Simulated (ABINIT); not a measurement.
# ZrPbO3 (Pm-3m) in ABINIT: further runs

Aim: see how the results for ZrPbO3 move with the level of theory and the settings. Levels: LDA, PBEsol. Tasks: single point.

Everything below comes from runs of ABINIT 10.8.3 (patched build). Logs are shortened: lines on timing, memory, paths and dates and some standing lists are left out, and cuts for length are marked. The log counts tension as positive stress, the text compression.

### Step 1. The structure

It takes space group Pm-3m (No. 221, cubic). Conventional cell: a = 4.209 Å, b = 4.209 Å, c = 4.209 Å, α = 90.00°, β = 90.00°, γ = 90.00°. Pb (site symmetry m-3m) is surrounded by 12 O at 2.98 Å. Zr (site symmetry m-3m) has 6 O at 2.10 Å as nearest neighbours. O (site symmetry 4/mmm) has 2 Zr at 2.10 Å as nearest neighbours.

The cell is a database's computed one.

### Step 2. Single point, LDA

run.abi reads:

```
# Pseudopotentials
pp_dirpath "./"
pseudos "Pb.upf, Zr.upf, O.upf"

# Structure
acell 4.208933 4.208933 4.208933 Angstrom
rprim
     1.0000000000     0.0000000000     0.0000000000
     0.0000000000     1.0000000000     0.0000000000
     0.0000000000     0.0000000000     1.0000000000
ntypat 3
znucl 82 40 8
natom 5
typat 1 2 3 3 3
xred
     0.5000000000     0.5000000000     0.5000000000
     0.0000000000     0.0000000000     0.0000000000
     0.0000000000     0.5000000000     0.0000000000
     0.0000000000     0.0000000000     0.5000000000
     0.5000000000     0.0000000000     0.0000000000

# Plane-wave basis
ecut 952.398519 eV

# k points
kptopt 1
ngkpt 4 4 4
nshiftk 1
shiftk 0.0 0.0 0.0

# Exchange and correlation
ixc 7

# Bands and occupations
nband 27
occopt 3
tsmear 0.00183747

# SCF cycle
nstep 100
tolvrs 1.0e-10

# Output
iomode 3
prtwf 0
prtden 0
prteig 0
prtebands 0
enunit 1
```

Potentials or basis: PseudoDojo NC SR LDA v0.4.1 standard.

On the command line:

```bash
$ abinit run.abi > log 2>&1
```

run.abo:

```text
.Version 10.8.3 of ABINIT
 Symmetries : space group Pm -3 m (#221); Bravais cP (primitive cubic)
================================================================================
 Values of the parameters that define the memory need of the present run
     intxc =       0    ionmov =       0      iscf =       7    lmnmax =       6
     lnmax =       6     mgfft =      45  mpssoang =       3    mqgrid =    3001
     natom =       5  nloc_mem =       1    nspden =       1   nspinor =       1
    nsppol =       1      nsym =      48    n1xccc =    2501    ntypat =       3
    occopt =       3   xclevel =       1
       mpw =        4995          nfft =       91125          nkpt =          10
================================================================================
================================================================================

--------------------------------------------------------------------------------
------------- Echo of variables that govern the present computation ------------
--------------------------------------------------------------------------------
 -outvars: echo values of preprocessed input variables --------
            acell      7.9537306523E+00  7.9537306523E+00  7.9537306523E+00 Bohr
              amu      2.07200000E+02  9.12240000E+01  1.59994000E+01
             ecut      3.50000000E+01 Hartree
           enunit           1
              ixc           7
         kptrlatt        4    0    0      0    4    0      0    0    4
          kptrlen      3.18149226E+01
            natom           5
            nband          27
            ngfft          45      45      45
             nkpt          10
            nstep         100
             nsym          48
           ntypat           3
           occopt           3
           prtden           0
        prtebands           0
           prteig           0
            prtwf           0
          spgroup         221
           tolvrs      1.00000000E-10
           tsmear      1.83747000E-03 Hartree
            typat      1  2  3  3  3
           xangst      2.1044665000E+00  2.1044665000E+00  2.1044665000E+00
                       0.0000000000E+00  0.0000000000E+00  0.0000000000E+00
                       0.0000000000E+00  2.1044665000E+00  0.0000000000E+00
                       0.0000000000E+00  0.0000000000E+00  2.1044665000E+00
                       2.1044665000E+00  0.0000000000E+00  0.0000000000E+00
            xcart      3.9768653261E+00  3.9768653261E+00  3.9768653261E+00
                       0.0000000000E+00  0.0000000000E+00  0.0000000000E+00
                       0.0000000000E+00  3.9768653261E+00  0.0000000000E+00
                       0.0000000000E+00  0.0000000000E+00  3.9768653261E+00
                       3.9768653261E+00  0.0000000000E+00  0.0000000000E+00
             xred      5.0000000000E-01  5.0000000000E-01  5.0000000000E-01
                       0.0000000000E+00  0.0000000000E+00  0.0000000000E+00
                       0.0000000000E+00  5.0000000000E-01  0.0000000000E+00
[... 142 lines left out ...]
    3      0.00000000000000     2.10446650000000     0.00000000000000
    4      0.00000000000000     0.00000000000000     2.10446650000000
    5      2.10446650000000     0.00000000000000     0.00000000000000

 cartesian forces (hartree/bohr) at end:
    1     -0.00000000000000    -0.00000000000000    -0.00000000000000
    2     -0.00000000000000    -0.00000000000000    -0.00000000000000
    3     -0.00000000000000    -0.00000000000000    -0.00000000000000
    4     -0.00000000000000    -0.00000000000000    -0.00000000000000
    5     -0.00000000000000    -0.00000000000000    -0.00000000000000
 frms,max,avg= 0.0000000E+00 0.0000000E+00   0.000E+00  0.000E+00  0.000E+00 h/b

 cartesian forces (eV/Angstrom) at end:
    1     -0.00000000000000    -0.00000000000000    -0.00000000000000
    2     -0.00000000000000    -0.00000000000000    -0.00000000000000
    3     -0.00000000000000    -0.00000000000000    -0.00000000000000
    4     -0.00000000000000    -0.00000000000000    -0.00000000000000
    5     -0.00000000000000    -0.00000000000000    -0.00000000000000
 frms,max,avg= 0.0000000E+00 0.0000000E+00   0.000E+00  0.000E+00  0.000E+00 e/A
 length scales=  7.953730652295  7.953730652295  7.953730652295 bohr
              =  4.208933000000  4.208933000000  4.208933000000 angstroms
 Fermi (or HOMO) energy (eV) =   5.61450   Average Vxc (eV)= -11.50822
 Eigenvalues (   eV  ) for nkpt=  10  k points:
 kpt#   1, nband= 27, wtk=  0.01563, kpt=  0.0000  0.0000  0.0000 (reduced coord)
 -42.47681  -20.67597  -20.67597  -20.67597  -11.83385  -11.53124  -11.53124  -11.16918
 -11.16918  -11.16918  -10.88336  -10.88336   -1.90954    2.02093    2.02093    2.02093
   3.55034    3.55034    3.55034    4.03920    4.03920    4.03920    8.01569    8.01569
   8.01569   10.52432   10.52448
 prteigrs : prtvol=0 or 1, do not print more k-points.

--- !EnergyTerms
iteration_state     : {dtset: 1, }
comment             : Components of total free energy in Hartree
kinetic             :  8.17041033013237E+01
hartree             :  3.08513592064084E+01
xc                  : -4.20227465501657E+01
Ewald energy        : -1.25816305748616E+02
psp_core            :  7.15686863277757E+00
local_psp           : -1.05606362575683E+02
non_local_psp       : -1.69421816144045E+01
internal            : -1.70675265348360E+02
'-kT*entropy'       : -5.54872010055932E-12
total_energy        : -1.70675265348365E+02
total_energy_eV     : -4.64431056802967E+03
band_energy         : -1.26657200228343E+01
...

 Cartesian components of stress tensor (hartree/bohr^3)
  sigma(1 1)=  4.19701960E-04  sigma(3 2)=  0.00000000E+00
  sigma(2 2)=  4.19701960E-04  sigma(3 1)=  0.00000000E+00
  sigma(3 3)=  4.19701960E-04  sigma(2 1)=  0.00000000E+00

-Cartesian components of stress tensor (GPa)         [Pressure= -1.2348E+01 GPa]
- sigma(1 1)=  1.23480580E+01  sigma(3 2)=  0.00000000E+00
- sigma(2 2)=  1.23480580E+01  sigma(3 1)=  0.00000000E+00
- sigma(3 3)=  1.23480580E+01  sigma(2 1)=  0.00000000E+00

== END DATASET(S) ==============================================================
================================================================================

 -outvars: echo values of variables after computation  --------
            acell      7.9537306523E+00  7.9537306523E+00  7.9537306523E+00 Bohr
           etotal     -1.7067526535E+02
            fcart     -0.0000000000E+00 -0.0000000000E+00 -0.0000000000E+00
                      -0.0000000000E+00 -0.0000000000E+00 -0.0000000000E+00
                      -0.0000000000E+00 -0.0000000000E+00 -0.0000000000E+00
                      -0.0000000000E+00 -0.0000000000E+00 -0.0000000000E+00
                      -0.0000000000E+00 -0.0000000000E+00 -0.0000000000E+00
           strten      4.1970195961E-04  4.1970195961E-04  4.1970195961E-04
                       0.0000000000E+00  0.0000000000E+00  0.0000000000E+00
           xangst      2.1044665000E+00  2.1044665000E+00  2.1044665000E+00
                       0.0000000000E+00  0.0000000000E+00  0.0000000000E+00
                       0.0000000000E+00  2.1044665000E+00  0.0000000000E+00
                       0.0000000000E+00  0.0000000000E+00  2.1044665000E+00
                       2.1044665000E+00  0.0000000000E+00  0.0000000000E+00
             xred      5.0000000000E-01  5.0000000000E-01  5.0000000000E-01
                       0.0000000000E+00  0.0000000000E+00  0.0000000000E+00
                       0.0000000000E+00  5.0000000000E-01  0.0000000000E+00
                       0.0000000000E+00  0.0000000000E+00  5.0000000000E-01
                       5.0000000000E-01  0.0000000000E+00  0.0000000000E+00
 Calculation completed.
```

Run time: 53 s. Hardware: 1 thread of Arm Neoverse V1, shared host; peak memory 0.09 GiB.

What came out:

```
Free energy                                           : -4644.3106 eV
Band gap on the k mesh                                : 2.17 eV, indirect (least direct gap 2.33 eV)
Valence electrons inside the program's atomic spheres : Pb 9.99; Zr 8.27; O 6.14
```

Caveat: the cutoff is too short for stress, so the log's stress isn't used; spin-orbit coupling is left out, which as a rule narrows the gap of such compounds by several tenths of an eV. A k mesh can miss the band edges.

### Step 3. Single point, PBEsol

run.abi, as its differences from that of step 2:

```diff
@@ -5,3 +5,3 @@
 # Structure
-acell 4.208933 4.208933 4.208933 Angstrom
+acell 7.9537306469 7.9537306469 7.9537306469
 rprim
@@ -22,3 +22,3 @@
 # Plane-wave basis
-ecut 952.398519 eV
+ecut 36.0
 
@@ -31,3 +31,3 @@
 # Exchange and correlation
-ixc 7
+ixc -116133
 
@@ -45,5 +45,9 @@
 prtwf 0
-prtden 0
 prteig 0
 prtebands 0
-enunit 1
+prtvol 2
+prtden 1
+prtvha 1
+prtvclmb 1
+prtpot 1
+prtelf 1
```

Potentials or basis: PseudoDojo NC SR PBEsol v0.4.1 standard.

On the command line:

```bash
$ abinit run.abi > log 2>&1
```

Run time: 50 s. Hardware: 1 thread of Intel Xeon Platinum 8375C at 2.90GHz (Ice Lake), shared host; peak memory 0.1 GiB.

Results (log left out):

```
Free energy                                           : -4640.2595 eV
Pressure                                              : -8.2 GPa
Band gap on the k mesh                                : 2.19 eV, indirect (least direct gap 2.34 eV)
Valence electrons inside the program's atomic spheres : Pb 10.00; Zr 8.27; O 6.15
```

Levels at points of the mesh, in eV from the valence-band top:
| k point | band 20 | band 21 | band 22 | band 23 | band 24 | band 25 |
| --- | --- | --- | --- | --- | --- | --- |
| (0.00, 0.00, 0.00) | -0.46 | -0.46 | -0.46 | 3.54 | 3.54 | 3.54 |
| (0.50, 0.00, 0.00) | -0.48 | -0.48 | -0.14 | 2.19 | 3.60 | 4.84 |
| (0.50, 0.50, 0.00) | -1.68 | -0.88 | 0.00 | 4.12 | 4.20 | 4.20 |
| (0.50, 0.50, 0.50) | -0.02 | -0.02 | -0.02 | 5.37 | 5.37 | 5.37 |

Caveat: the cutoff is short for stress, so the pressure is rough; spin-orbit coupling is left out, which as a rule narrows the gap of such compounds by several tenths of an eV.
